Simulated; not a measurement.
# FeBr₂ (P-3m1): one cell, several electronic states

**The experiment.**

From “Epitaxial monolayers of magnetic 2D semiconductor FeBr2 grown on Au(111)”, 2023, arxiv:2304.11972, for a bulk crystal of FeBr2: Néel temperature 14.2 K.

The calculation is set against this at the end.

Level of theory: PBEsol+U, U_eff = 4.0 eV (Dudarev form) on Fe d, fully localised double counting, scalar-relativistic datasets, 420 eV, PAW set soft_2 (made for PBE), 6×6×3 mesh, Gaussian smearing of 0.05 eV; plane-wave PAW code unnamed.

```yaml
crystal:
  lattice:
    - [3.77200, 0.00000, 0.00000]
    - [-1.88600, 3.26665, 0.00000]
    - [0.00000, 0.00000, 6.22300]
  atoms:
    - { symbol: Fe, position: [0.00000, 0.00000, 0.00000] }
    - { symbol: Br, position: [0.33333, 0.66667, 0.25000] }
    - { symbol: Br, position: [0.66667, 0.33333, 0.75000] }
```

The structure is that of a cell as deposited in COD, unrelaxed.

Cell and atoms stay fixed, and the cell was started in 11 ways, without spin–orbit coupling. The starts were built for 6 d electrons on Fe, a formal count that the converged states needn't keep. Starting moments of the plain starts: Fe1 4.00 μB (atoms counted from 1).

Energies count from the lowest free state found; constrained states (a lock kept on the moments, or spin off) can lie above or below free ones. A natural orbital (eigenvector of a shell's occupation matrix) is counted as filled above 0.75 (0.9 in a metal) and as partly filled from 0.35 up to that; ↑ and ↓ are the spin channels.

| state | reached from | ΔE (meV/atom) | gap (eV) | P (GPa) | cell spin moment (μB) | site spin moments (μB) | shell filling | Hubbard energy (eV/cell) | flags |
| --- | --- | --- | --- | --- | --- | --- | --- | --- | --- |
| 1 | random orbitals: single harmonics, high spin (draw 1); random orbitals: pairs of harmonics, high spin (draw 8); from atoms, default search; 3 more | 0.0 | 2.22 | -2.0 | 4.00 | Fe 3.63; Br 0.08 | Fe 5↑ 1↓, 6.29 e | 0.59 | – |
| 2 | natural orbitals of the symmetric run, filled by rank; random orbitals: single harmonics, high spin (draw 6) | 1.9 | 2.33 | -2.0 | 4.00 | Fe 3.63; Br 0.08 | Fe 5↑ 1↓, 6.29 e | 0.59 | – |
| 3 | random orbitals: random mixtures, high spin (draw 5) | 4.3 | 2.47 | -2.0 | 4.00 | Fe 3.63; Br 0.08 | Fe 5↑ 1↓, 6.29 e | 0.59 | – |
| 4 | from atoms, symmetry kept, no search | 249.5 | metal | -2.8 | 4.00 | Fe 3.60; Br 0.11 | Fe 5↑ 0↓(+2 partly), 6.34 e | 1.43 | – |
| 5 | random orbitals: single harmonics, lower spin (3+3 electrons) (draw 4) | 567.2 | 1.82 | -4.4 | 0.00 | Fe -0.15; Br 0.08 | Fe 3↑ 3↓, 6.45 e | 0.87 | occupations loosely converged |

The lowest free state (state 1) has 6 d electrons in filled orbitals, 4 of them unpaired, the high-spin filling, a gap of 2.22 eV and a whole-number cell moment of 4 μB, as a collinear insulator must have. Its natural occupations are Fe1 spin up: 1.00 1.00 1.00 1.00 1.00; Fe1 spin down: 0.02 0.02 0.12 0.14 0.99. Since all bands are wholly filled or empty, the fractional occupations (0.12, 0.14) come from mixing of the shell with the neighbours' orbitals (covalency), not from partly filled bands. The Hubbard potential on a natural orbital is U(½ − λ), so on Fe1 an orbital at λ = 0.99 is pushed 3.4 eV below one at λ = 0.14 of the same spin (U × 0.85). The least gap, 2.22 eV, lies between opposite spins; within this spin the gap is 2.60 eV; it is smaller, since bands have width and a band edge can belong to other orbitals than these. The crystal field splits d orbitals too, which this count leaves out.

State 2 lies 1.9 meV/atom higher, or 0.006 eV per cell. It has 6 d electrons in filled orbitals, 4 of them unpaired, the high-spin filling, a gap of 2.33 eV and a whole-number cell moment of 4 μB, as a collinear insulator must have; natural occupations Fe1 spin up: 1.00 1.00 1.00 1.00 1.00; Fe1 spin down: 0.02 0.02 0.11 0.15 0.99. Both fill the same number of orbitals in each spin, so they differ in which orbitals are filled. With J = 0 the Hubbard energy is (U/2) Σ λ(1 − λ), a penalty on fractional natural occupations. The sums Σ λ(1 − λ) over the cell's shells are 0.29 for state 1 and 0.29 for state 2, which at U/2 = 2.00 eV give 0.59 and 0.59 eV per cell. The two differ by 0.00 eV, within U times the program's tolerance on the occupations (0.003), so the energy difference isn't parted into terms.

State 4 lies 249.5 meV/atom higher, or 0.75 eV per cell. It has no gap on the mesh (a metal), yet a whole-number cell moment of 4 μB, as a half-metal would have; natural occupations Fe1 spin up: 1.00 1.00 1.00 1.00 1.00; Fe1 spin down: 0.03 0.10 0.10 0.56 0.56. State 4 spreads its shell electrons over partly filled bands where state 1 fills whole orbitals. Its Hubbard energy is 1.43 eV per cell, against 0.59 eV in state 1. Of the difference of 0.75 eV per cell, the Hubbard term gives 0.84 eV and all other terms -0.09 eV, so the Hubbard term alone decides the order: the other terms favour state 4.

The run from atoms that was held to its symmetry (12 operations, no search for lower states) ended 249.5 meV/atom above the lowest state, which was reached only by runs with 4 or fewer. The lowest state breaks the full symmetry: on Fe1, 2 orbitals that the symmetry makes equivalent hold 0.56 electrons each in one spin of the symmetric run, while the lowest state puts 0.84, 0.05 there.

With one Fe ion in the cell, Fe moments can't oppose each other.

In the lowest free state the fixed cell carries a pressure of -2.0 GPa and forces up to 0.55 eV/Å; relaxing would change energies and could change the order of close states.

Measured magnetic order: antiferromagnetic, with a Néel temperature of 14.2 K (quoted in “Epitaxial monolayers of magnetic 2D semiconductor FeBr2 grown on Au(111)”, 2023, arxiv:2304.11972). The lowest state here has parallel moments, the only order that a cell with one magnetic ion allows, so it isn't the measured ground state.

A still lower state can't be excluded. For metallic states the mesh is coarse, so energy differences carry some meV/atom. U is one value of a scan, not fitted to this compound, so the states needn't resemble the real material's. Gaps are Kohn–Sham gaps over the k-mesh alone and may be smaller between its points.

Time and hardware: 11 timed runs behind this (inputs of 3 atoms) took 2.1 to 37 s of wall time each (median 17 s), on 2 threads of Intel Xeon 6975P-C (Granite Rapids). Launch command: `dft run input.yaml --threads 2 --pin off --max-ram 3072MiB --backend cpu --events-out ev --progress --plain --runs-dir out`. The hosts were shared, so the times are rough. The program was a development build.
